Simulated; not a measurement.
**LiPt: projected DOS by orbital**

```yaml
crystal:
  lattice:
    - [2.72800, 0.00000, 0.00000]
    - [-1.36400, 2.36252, 0.00000]
    - [0.00000, 0.00000, 4.22600]
  atoms:
    - { symbol: Li, position: [0.00000, 0.00000, 0.50000] }
    - { symbol: Pt, position: [0.66667, 0.33333, 0.00000] }
```

Atom numbers follow the list: Li1, Pt2.

The cell is COD entry 1523302, as deposited and not checked against the literature; nothing was relaxed.

Spin polarisation is left out, and whether a magnetic state lies lower isn't shown here.

No spin–orbit coupling, which matters for the heavy atoms here.

All numbers below come from DFT, PBE, all-electron LAPW, scalar-relativistic.

Settings: a Γ-centred 17×17×10 k mesh, Fermi–Dirac smearing of 0.03 eV, basis error target 0.5 meV/atom, no spin polarisation.

States per eV for one atom of each kind, in 0.4 eV bins named by their centres, from the Fermi level, projected on a minimal set of Löwdin-orthogonalised atomic shells; orbitals are real harmonics on the Cartesian axes, equal curves share a column, and empty bins are left out, as is all above 5.7 eV, near the top of the computed bands.

Pt2 5d:

```
# E all dz2 dxz=dyz dx2-y2=dxy
-8.3 0.01 0.01 0.00 0.00
-7.9 0.03 0.03 0.00 0.00
-7.5 0.03 0.03 0.00 0.00
-7.1 0.04 0.03 0.00 0.01
-6.7 0.06 0.03 0.00 0.01
-6.3 0.82 0.06 0.00 0.38
-5.9 0.70 0.04 0.00 0.33
-5.5 0.48 0.02 0.00 0.23
-5.1 0.64 0.01 0.09 0.22
-4.7 2.37 0.19 0.87 0.22
-4.3 2.43 0.39 0.64 0.38
-3.9 1.81 0.42 0.25 0.45
-3.5 1.93 0.75 0.22 0.37
-3.1 2.35 1.08 0.32 0.32
-2.7 1.83 0.73 0.31 0.23
-2.3 1.98 0.61 0.44 0.25
-1.9 2.11 0.09 0.81 0.19
-1.5 1.48 0.02 0.52 0.21
-1.1 0.92 0.02 0.28 0.17
-0.7 0.41 0.02 0.03 0.16
-0.3 0.38 0.02 0.03 0.15
0.1 0.37 0.02 0.03 0.15
0.5 0.36 0.03 0.03 0.14
0.9 0.27 0.03 0.02 0.10
1.3 0.21 0.03 0.02 0.07
1.7 0.17 0.03 0.01 0.05
2.1 0.13 0.03 0.01 0.04
2.5 0.10 0.03 0.01 0.03
2.9 0.06 0.02 0.01 0.01
3.3 0.04 0.01 0.00 0.01
3.7 0.07 0.03 0.00 0.02
4.1 0.05 0.02 0.00 0.01
4.5 0.03 0.01 0.00 0.01
4.9 0.01 0.00 0.00 0.00
5.3 0.01 0.00 0.00 0.00
```

Li1 2s:

```
# E all
-8.3 0.02
-7.9 0.03
-7.5 0.03
-7.1 0.04
-6.7 0.04
-6.3 0.06
-5.9 0.04
-5.5 0.02
-5.1 0.02
-4.7 0.11
-4.3 0.25
-3.9 0.15
-3.5 0.08
-3.1 0.07
-2.7 0.07
-2.3 0.05
-1.9 0.04
-1.5 0.03
-1.1 0.04
-0.7 0.07
-0.3 0.11
0.1 0.14
0.5 0.20
0.9 0.26
1.3 0.26
1.7 0.23
2.1 0.19
2.5 0.14
2.9 0.09
3.3 0.07
3.7 0.09
4.1 0.07
4.5 0.04
4.9 0.02
5.3 0.01
```

Pt2 6s:

```
# E all
-8.3 0.06
-7.9 0.12
-7.5 0.14
-7.1 0.15
-6.7 0.17
-6.3 0.34
-5.9 0.24
-5.5 0.13
-5.1 0.07
-4.7 0.02
-4.3 0.10
-3.9 0.21
-3.5 0.25
-3.1 0.23
-2.7 0.14
-2.3 0.12
-1.9 0.07
-1.5 0.04
-1.1 0.04
-0.7 0.04
-0.3 0.04
0.1 0.05
0.5 0.06
0.9 0.07
1.3 0.08
1.7 0.08
2.1 0.09
2.5 0.10
2.9 0.09
3.3 0.05
3.7 0.12
4.1 0.09
4.5 0.06
4.9 0.03
5.3 0.02
```

Timing: the run behind this (2 atoms in its input) took 2.6 min (wall time) on one thread of Arm Neoverse N1, with a peak memory of 0.64 GiB. Launch command: `dft run input.yaml --threads 1 --pin off --max-ram 2048MiB --backend cpu --events-out ev --progress --plain --runs-dir out`. The host was shared with other jobs. The program was a development build.
